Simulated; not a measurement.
An input for the program (CsI):

input.yaml

```yaml
crystal:
  lattice:
    - [0.0, 3.905081252, 3.905081252]
    - [3.905081252, 0.0, 3.905081252]
    - [3.905081252, 3.905081252, 0.0]
  atoms:
    - { symbol: Cs, position: [0.0, 0.0, 0.0] }
    - { symbol: I, position: [0.5, 0.5, 0.5] }
hamiltonian:
  xc: lda
  pseudopotentials: { kind: nc_fr }
magnetization:
  noncollinear: true
  spin_orbit: true
kpoints:
  mp_grid: { grid: [4, 4, 4] }
scf:
  occupations: { method: gaussian, width: 0.15 }
md:
  timestep: 1.0
  n_steps: 20
  ensemble: nve
  temperature: 300
  seed: 5527
```

Potentials or basis: NC.

The run is started by

```sh
$ dft run input.yaml --threads 1 --pin off --max-ram 2560MiB --backend cpu --events-out ev --progress --plain --runs-dir out
```

Task: How does this run end?

Result: The run stopped without a result. It printed:

Output:

```text
Error: invalid value for `md.temperature`: is set but nothing consumes it — an nve run with initial_velocities: zero has no temperature; set ensemble: nvt_langevin / nvt_nose_hoover / npt_langevin, or initial_velocities: maxwell_boltzmann, or drop the field
```

Timing: the LDA dynamics run with spin-orbit coupling behind this (2 atoms in its input) lasted 0.01 s of wall time on one thread of Arm Neoverse V2. The host was shared, so the time is rough. The program was a development build.
